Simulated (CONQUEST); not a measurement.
# Te2Pt (Moncheite) (P-3m1) in CONQUEST: reference runs

How does Te2Pt (Moncheite) come out in PBEsol? The cell is run as given.

Everything below comes from runs of CONQUEST 1.3. Logs are shortened: lines on timing, memory, paths and dates and some standing lists are left out, and cuts for length are marked.

### 1 The crystal as given

The structure is trigonal, space group P-3m1 (No. 164). Conventional cell: a = 4.010 Å, b = 4.010 Å, c = 5.201 Å, α = 90.00°, β = 90.00°, γ = 120.00°. Around Pt (site symmetry -3m) lie 6 Te at 2.66 Å. Around Te (site symmetry 3m) lie 3 Pt at 2.66 Å.

### 2 Single point, PBEsol

Conquest_input reads:

```
IO.Title Te2Pt
IO.Coordinates coords.dat
IO.FractionalAtomicCoords T
IO.Iprint 2
IO.Iprint_init 1
General.NumberOfSpecies 2
General.PseudopotentialType hamann
AtomMove.TypeOfRun static
AtomMove.FullStress T
Grid.GridCutoff 120
DM.SolutionMethod diagon
Diag.MPMesh T
Diag.GammaCentred T
Diag.MPMeshX 7
Diag.MPMeshY 5
Diag.MPMeshZ 4
Diag.kT 0.00183747
minE.SCTolerance 1e-6
SC.MaxIters 100
IO.AtomChargeOutput T
IO.DumpChargeDensity T
IO.DumpESPot T
%block ChemicalSpeciesLabel
1 195.080 Pt
2 127.600 Te
%endblock
```

coords.dat reads:

```
    7.5778017597     0.0000000000     0.0000000000
    0.0000000000     9.8284655742     0.0000000000
    0.0000000000     0.0000000000    13.1251376569
6
  0.0000000000   0.0000000000   0.0000000000 1 T T T
  0.5000000000   0.0000000000   0.5000000000 1 T T T
  0.0000000000   0.7500000000   0.3333333330 2 T T T
  0.5000000000   0.7500000000   0.8333333330 2 T T T
  0.0000000000   0.2500000000   0.6666666670 2 T T T
  0.5000000000   0.2500000000   0.1666666670 2 T T T
```

Potentials or basis: PseudoDojo NC PBEsol, DZP, grid cutoff 120 Ha.

Command:

```console
$ OMP_NUM_THREADS=1 Conquest
```

The program printed:

```text
Simulation cell dimensions:     7.5778 a0 x     9.8285 a0 x    13.1251 a0

      Atomic coordinates (a0)
         Atom         X         Y         Z  Species
            1    0.0000    0.0000    0.0000        1
            2    3.7889    0.0000    6.5626        1
            3    0.0000    7.3713    4.3750        2
            4    3.7889    7.3713   10.9376        2
            5    0.0000    2.4571    8.7501        2
            6    3.7889    2.4571    2.1875        2

         Monkhorst-Pack mesh:   7 x   5 x   4 gamma-centred
        This calculation includes non-local pseudopotentials,
         with a maximum core radius of      7.20632768

    Job title: Te2Pt
    Job to be run: static calculation

[... 5 lines left out ...]
      Using Fermi-Dirac smearing

    Integration grid size:     40 x   60 x   72

    Integration grid spacing:  0.189 a0 x 0.164 a0 x 0.182 a0

    Number of species:  2
    --------------------------------------------------------
    |   #  mass (au)  Charge (e)  SF Rad (a0)  NSF  Label  |
    --------------------------------------------------------
    |   1    195.080      18.000        7.578   19  Pt     |
    |   2    127.600      16.000        7.199   18  Te     |
    --------------------------------------------------------
          SCF tolerance:                 0.00000100
          SCF iterations:               100

    LibXC version:  6. 2. 2
    Using the GGA functional Perdew, Burke & Ernzerhof SOL
    Using the GGA functional Perdew, Burke & Ernzerhof SOL

           radial cut-off to be used is taken to be max PAO cut-off radius for this species:    7.206328

           greatest ang. mom. for making density from PAOs:  2

           radial cut-off to be used is taken to be max PAO cut-off radius for this species:    6.869827

           greatest ang. mom. for making density from PAOs:  2
    Minimum blocs/proc is     2700. Maximum blocs/proc is     2700
    set_atom_dens: In set_atomic_density, electrons :     100.000000000000
 matrix_size & matrix_size_padH =          110         110

    Screened ion int: energy:    -514.945873605590 Ha

    new_SC_potl: Starting.  Tolerance:  0.10000E-05

    PulayMixSC: Starting Pulay mixing, A_up =  0.500 A_dn =  0.500
    PulayMixSC: Spin non-polarised calculation.
          Harris-Foulkes Energy            :      -679.869533538088604 Ha
          GroundState Energy (E-(1/2)TS)   :      -679.869894117317926 Ha
          Free Energy (E-TS)               :      -679.870254696547363 Ha
          DFT Total Energy                 :      -679.737910983039455 Ha
          Total number of electrons        :        99.999999999998323
    PulayMixSC: Pulay iteration     1 residual:              0.18884E-02
          Harris-Foulkes Energy            :      -679.881154856241892 Ha
          GroundState Energy (E-(1/2)TS)   :      -679.881471924724110 Ha
          Free Energy (E-TS)               :      -679.881788993206214 Ha
          DFT Total Energy                 :      -679.668133625013070 Ha
          Total number of electrons        :       100.000055367659854
    PulayMixSC: Pulay iteration     2 residual:              0.13453E-02
          Harris-Foulkes Energy            :      -679.839440607779125 Ha
          GroundState Energy (E-(1/2)TS)   :      -679.839859088380877 Ha
          Free Energy (E-TS)               :      -679.840277568982742 Ha
          DFT Total Energy                 :      -679.799325966401739 Ha
          Total number of electrons        :       100.000071620532978
    PulayMixSC: Pulay iteration     3 residual:              0.82267E-03
          Harris-Foulkes Energy            :      -679.831232663040396 Ha
          GroundState Energy (E-(1/2)TS)   :      -679.831668407195480 Ha
          Free Energy (E-TS)               :      -679.832104151350563 Ha
          DFT Total Energy                 :      -679.830653005818249 Ha
          Total number of electrons        :       100.000102618537980
    PulayMixSC: Pulay iteration     4 residual:              0.82460E-04
          Harris-Foulkes Energy            :      -679.831085047587976 Ha
          GroundState Energy (E-(1/2)TS)   :      -679.831533193661812 Ha
          Free Energy (E-TS)               :      -679.831981339735648 Ha
          DFT Total Energy                 :      -679.831016630544354 Ha
          Total number of electrons        :       100.000105978441951
    PulayMixSC: Pulay iteration     5 residual:              0.27394E-04
          Harris-Foulkes Energy            :      -679.831077469447450 Ha
          GroundState Energy (E-(1/2)TS)   :      -679.831522654839773 Ha
          Free Energy (E-TS)               :      -679.831967840231982 Ha
          DFT Total Energy                 :      -679.831076516917165 Ha
          Total number of electrons        :       100.000106919007237
    PulayMixSC: Pulay iteration     6 residual:              0.35946E-05
          Harris-Foulkes Energy            :      -679.831076584597781 Ha
          GroundState Energy (E-(1/2)TS)   :      -679.831522165702154 Ha
          Free Energy (E-TS)               :      -679.831967746806640 Ha
          DFT Total Energy                 :      -679.831076507865419 Ha
          Total number of electrons        :       100.000107776609951
    PulayMixSC: Pulay iteration     7 residual:              0.95896E-06
    PulayMixSC: Reached SCF tolerance of  0.95896E-06 after      7 iterations
      | Number of electrons      =       100.000108
      |* band energy as 2Tr[K.H] =      -117.034040917847989 Ha
      |  screened ion-ion energy =      -514.945873605590236 Ha
      |  Ha correction           =         2.806573122720786 Ha
      |  XC correction           =       -50.657778766088860 Ha
      | GS Energy as E-(1/2)TS   =      -679.831522165702154 Ha
      | Free Energy as E-TS      =      -679.831967746806640 Ha
      |* Harris-Foulkes energy   =      -679.831076584597781 Ha
      |* DFT total energy        =      -679.831076507865419 Ha
      |  estimated accuracy      =        -0.000000076732363 Ha

    force: Forces on atoms (Ha/a0)
    force:  Atom   X              Y              Z
    force:     1  -0.0000000000   0.0000000000   0.0000000000
    force:     2  -0.0000000000   0.0000000000   0.0000000000
    force:     3  -0.0000000000  -0.0253122903  -0.0003897782
    force:     4  -0.0000000000  -0.0253122903  -0.0003897782
    force:     5   0.0000000000   0.0253122903   0.0003897782
    force:     6  -0.0000000000   0.0253122903   0.0003897782

    force: Maximum force :        0.02531229(Ha/a0) on atom         5 in y direction
    force: Force Residual:        0.02066985 Ha/a0
    force: Total stress:         -7.77487852    -0.00000000     0.00000000 GPa
                            -0.00000000    -6.84019600    -0.04761437
                             0.00000000    -0.04761439    -7.64294466
    force: Average pressure:      7.41933973 GPa

    force: Finished force
    get_E_and_F: Change in energy during last step of electronic optimisation:  0.88485E-06

    BIBLIOGRAPHY: Please consider citing the following references in the conquest.bib file

    CONQUEST:         Bowler2002pt, Miyazaki2004, Nakata2020
    Basis:            Bowler2019
    DM:               Bowler:2006xr
    Pseudopotentials: Hamann2013, Bowler2019
    XC references from LibXC:
```

Wall time 71 s (1 thread of Intel Xeon 6975P-C (Granite Rapids), shared host); peak memory 1.2 GiB.

Results:

```yaml
Free_energy: -18499.1703 eV
Pressure: 7.4 GPa
Largest_force: 1.302 eV/Å
Band_gap_on_the_k_mesh: none (metal or under the smearing width)
Mulliken_charges: Pt -0.60; Te +0.30 e
```

Forces in eV/Å, atoms in the order of the input:
```
Pt   0.000  0.000  0.000
Pt   0.000  0.000  0.000
Te   0.000 -1.302 -0.020
Te   0.000 -1.302 -0.020
Te   0.000  1.302  0.020
Te   0.000  1.302  0.020
```

Levels at points of the mesh, in eV from the Fermi level:
| k point | band 48 | band 49 | band 50 | band 51 | band 52 | band 53 |
| --- | --- | --- | --- | --- | --- | --- |
| (0.00, 0.00, 0.00) | -0.62 | -0.62 | 0.18 | 1.12 | 1.12 | 1.40 |
| (0.00, 0.00, 0.50) | -1.97 | -1.02 | -1.02 | 1.38 | 1.38 | 2.01 |

Caveat: Mulliken charges move with the basis; the box holds several primitive cells, so bands are folded and the points are those of the box's own zone; the basis of atomic orbitals isn't converged, which shifts pressures, moduli and gaps; forces of over 1 eV/Å show positions far from the minimum, so gaps and moduli don't describe the material at rest. The run has no spin-orbit coupling, so splittings on Pt, Te are missing.
